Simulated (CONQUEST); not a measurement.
The system is HgPd (Potarite).

```
Hg Pd
1.0
     3.02600    0.00000    0.00000
     0.00000    3.02600    0.00000
     0.00000    0.00000    3.70200
Hg Pd
1 1
Direct
  0.00000 0.00000 0.00000
  0.50000 0.50000 0.50000
```

| Item | Value |
| --- | --- |
| Program | CONQUEST 1.3 |
| Task | single point |
| Functional | PBE |
| Potentials or basis | PseudoDojo NC PBE, DZP, grid cutoff 120 Ha |
| k mesh | 9 × 9 × 7 |
| Occupations | fermi-dirac, width 0.05 eV |
| Spin | no spin polarisation |

On this cell: pressure 10.1 GPa; largest force under 0.003 eV/Å; band gap on the k mesh none (metal or under the smearing width).

The same run follows on a disturbed copy (atoms moved at random, drawn with an rms of 0.05 Å):

```
Hg Pd
1.0
     3.02600    0.00000    0.00000
     0.00000    3.02600    0.00000
     0.00000    0.00000    3.70200
Hg Pd
1 1
Direct
  0.99761 0.00940 0.99271
  0.50795 0.51049 0.50912
```

**Question.** What does the disturbed cell give?

**Answer.** The energy (extrapolated to zero smearing) moves by +10.1 meV/atom; pressure 10.3 GPa; largest force 0.608 eV/Å; band gap on the k mesh none (metal or under the smearing width).

Forces in eV/Å, atoms in the order of the input:
```
Hg   0.164  0.017  0.586
Pd  -0.150 -0.004 -0.573
```

Stress tensor (GPa, compression positive):
```
10.00 -0.14  0.29
-0.14  9.96  0.01
 0.29  0.01 10.91
```

Caveats: the basis of atomic orbitals isn't converged, which shifts pressures, moduli and gaps.

Timing: of two timed runs behind this (PBE single point), the shorter took 63 s of wall time and the longer 65 s, on one thread of Intel Xeon 6975P-C (Granite Rapids). Launch command: `Conquest`. The hosts were shared with other jobs, which can slow a run.
